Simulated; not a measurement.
**GeAs: equation of state**

The task here is to estimate one member of a computed series from the others.

Computed with an electronic-structure code (DFT PBE, scalar-relativistic, unless a step's input says otherwise).

3 further runs of the same task are left out: 3 that didn't finish.

## The starting structure

The structure is tetragonal, space group I4mm (No. 107). The conventional cell has a = 3.715 Å, b = 3.715 Å, c = 5.832 Å, α = 90.00°, β = 90.00°, γ = 90.00°. Around Ge (site symmetry 4mm) lie 5 As at 2.41 to 2.67 Å. Around As (site symmetry 4mm) lie 5 Ge at 2.41 to 2.67 Å.

As a file:

```
CELL_PARAMETERS angstrom
-1.85750 1.85750 2.91600
1.85750 -1.85750 2.91600
1.85750 1.85750 -2.91600
ATOMIC_POSITIONS crystal
Ge 0.00000 0.00000 0.00000
As 0.41400 0.41400 0.00000
```

Structure: COD 1528444, as refined from experiment and not relaxed.

Atoms are numbered in the order of the input: Ge1, As2.

Set-up of the first run:

Contents of input.yaml:

```yaml
crystal:
  lattice:
    - [-1.8260108659, 1.8260108659, 2.8665667214]
    - [1.8260108659, -1.8260108659, 2.8665667214]
    - [1.8260108659, 1.8260108659, -2.8665667214]
  atoms:
    - { symbol: Ge, position: [0.0, 0.0, 0.0] }
    - { symbol: As, position: [0.414, 0.414, 0.0] }
kpoints:
  mp_grid: { grid: [13, 13, 15] }
scf:
  occupations: { method: fermi_dirac, width: 0.05 }
hamiltonian:
  xc: pbe
  pseudopotentials: { kind: all_electron, lapw: { basis_error: 0.001 } }
output:
  forces: true
  stress: true
  eigenvalues: true
```

Steps of the session up to this table: Volume × 0.95, LAPW; Volume × 0.95, PAW; Volume × 0.975, LAPW; Volume × 0.975, PAW; Volume × 1.025, LAPW; Volume × 1.025, PAW; Volume × 1.05, LAPW; Volume × 1.05, PAW.

One table of the session follows, with a row left open; its other results are not shown here.

```
method  volume (Å³/atom)  F above the lowest (meV/atom)  pressure (GPa)  largest force (eV/Å)
  LAPW            19.116                           47.7            8.44                 0.912
  LAPW            19.619                           25.4            5.86                 0.791
  LAPW            20.122                           10.6            3.61                 0.678
  LAPW            20.625                            2.4            1.65                 0.573
  LAPW            21.128                            0.0           -0.07                 0.476
   PAW            19.116                           47.6            8.43                 0.914
   PAW            19.619                           25.3            5.85                 0.793
   PAW            20.122                              ?               ?                     ?
   PAW            20.625                            2.4            1.63                 0.574
   PAW            21.128                            0.0           -0.08                 0.477
```

Q: Estimate the row for PAW, 20.122 from the others.

As computed: F above the lowest (meV/atom): 10.5; pressure (GPa): 3.60; largest force (eV/Å): 0.680. In the column «F above the lowest (meV/atom)» it lies between PAW, 20.625 (2.4) and LAPW, 20.122 (10.6).

Caveats from the session: Shape and positions are held, so a fully relaxed modulus can be lower. Warnings in the runs' records: symmetry narrowed by mesh.

Cost: 10 timed runs behind this (inputs of 2 atoms) needed 13 s to 14 min of wall time each (median 1.7 min), on one thread (processor not recorded). The program was a development build.
